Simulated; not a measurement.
Method: DFT PBE, scalar-relativistic, plane waves, PAW. Settings: cutoff 420 eV, Γ-centred meshes no coarser than 0.19 Å⁻¹ for metals and 0.3 Å⁻¹ for insulators (2π included), Gaussian smearing.

Temperature and zero-point effects are left out. The comparison covers the computed candidates alone. For metals, differences of a few meV/atom aren't resolved. No run is spin-polarised.

25 distinct structures were compared, and 2 of them are shown here.

Which of these relaxed structures of Mo is the lowest in energy?
A.

```xyz
1
Lattice="-1.5805 1.5805 1.5805 1.5805 -1.5805 1.5805 1.5805 1.5805 -1.5805" Properties=species:S:1:pos:R:3 pbc="T T T"
Mo    0.0000    0.0000    0.0000
```

B.

```xyz
4
Lattice="5.2727 0.0000 0.0000 0.0000 4.5822 0.0000 0.0000 0.0000 2.6529" Properties=species:S:1:pos:R:3 pbc="T T T"
Mo    0.6506    1.1455    1.6773
Mo    4.6221    3.4366    0.9756
Mo    1.9857    3.4366    0.3509
Mo    3.2869    1.1455    2.3020
```

A. The Im-3m (No. 229) one; the other lies 238 meV/atom higher.

Timing: 48 of the runs behind this (PBE cell relaxation) took 1.9 s to 5.9 min of wall time each (median 30 s), on 1 to 8 threads of various AMD EPYC, Arm Neoverse and Intel Xeon processors (where recorded). Some hosts were shared with other jobs. The program was a development build.
